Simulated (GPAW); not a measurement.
Input of a GPAW 26.7.0 run:

Contents of run.py:

```python
from ase.dft.bandgap import bandgap
from ase.io import read, write
from ase.units import GPa
from gpaw import GPAW, PW

atoms = read('POSCAR')

calc = GPAW(mode=PW(800),
            xc='PBE',
            kpts={'size': (8, 8, 6), 'gamma': True},
            occupations={'name': 'fermi-dirac', 'width': 0.05},
            nbands=31,
            convergence={'density': 1e-05, 'energy': 1e-05},
            maxiter=150,
            txt='gpaw.txt')
atoms.calc = calc
energy = atoms.get_potential_energy()
forces = atoms.get_forces()
stress = atoms.get_stress()
calc.write('gs.gpw')
write('result.traj', atoms)
print(f'Energy: {energy:.6f} eV')
print('Forces (eV/A):')
print(forces.round(4))
print('Stress (GPa):', (stress / GPa).round(3))
print('Fermi level:', round(calc.get_fermi_level(), 4), 'eV')
print(f'Gap: {bandgap(calc)[0]:.4f} eV, direct: {bandgap(calc, direct=True)[0]:.4f} eV')
```

Contents of POSCAR:

```
HfZrC2
1.0
    3.3062983200      0.0000000000      0.0000000000
    0.0000000000      3.3062983200      0.0000000000
    0.0000000000      0.0000000000      4.6678928000
Hf Zr C
1 1 2
Direct
    0.0106520000     -0.0020330000      0.0021560000
    0.5068690000      0.5088940000      0.4889590000
    0.4978390000      0.5139460000      0.0017910000
    0.0037050000     -0.0014360000      0.4978450000
```

Potentials or basis: GPAW PAW data sets (gpaw-data 1.2.1), pw.

The run is started by

```bash
$ OMP_NUM_THREADS=1 python run.py
```

Predict the largest force.

0.919 eV/Å.

What does it give for the band gap on the k mesh?

None (metal or under the smearing width).

Stress tensor (GPa, compression positive):
```
 1.46 -0.32  0.10
-0.32  1.36 -0.15
 0.10 -0.15  1.78
```

Spin-orbit coupling is left out, which matters for the levels of Hf.

The PBE single point behind this (4 atoms in its input) took 4.6 min on one thread of Arm Neoverse V2. The host was shared with other jobs.
